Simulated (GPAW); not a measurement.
Runs of GPAW 26.7.0 on MgO. It takes space group Fm-3m (No. 225, cubic). Conventional cell: a = 4.194 Å, b = 4.194 Å, c = 4.194 Å, α = 90.00°, β = 90.00°, γ = 90.00°. Mg (site symmetry m-3m) has 6 O at 2.10 Å as nearest neighbours. O (site symmetry m-3m) has 6 Mg at 2.10 Å as nearest neighbours. The cell is a database's computed one.

```csv
task,cell,optimizer,fmax,max steps,target pressure,convergence,gap on the mesh (eV),pressure (GPa)
relaxation of cell and atoms,relaxed to 2 GPa,BFGS,0.02 eV/Å,60,2 GPa,density=1e-05 forces=0.0001,4.72,2.0
relaxation of cell and atoms,relaxed to 10 GPa,BFGS,0.02 eV/Å,60,10 GPa,density=1e-05 forces=0.0001,5.16,10.2
single point,as given,-,-,-,-,-,(b),3.1
relaxation of cell and atoms,relaxed,BFGS,0.02 eV/Å,60,-,density=1e-05 forces=0.0001,(a),0.0
```

Alike in all rows: level PBEsol; potentials or basis PAW data sets generated in the run's folder for this functional, pw; no spin polarisation; k mesh 11 × 11 × 11; cutoff (eV) 800; smearing fermi-dirac 0.05 eV.

Task: Estimate the missing entries.

Result: (a) 4.60; (b) 4.78.

Caveats: the real-space grid changes only in steps as the cell moves (some runs).

Runs at the PBE level aren't shown here.

Wall times with 2 atoms in the input: PBEsol single point, 14 s on one thread of Arm Neoverse V2; PBEsol cell relaxation (3 runs), 38 to 41 s each on one thread of Arm Neoverse V1. This isn't a like-for-like benchmark. The hosts were shared with other jobs.
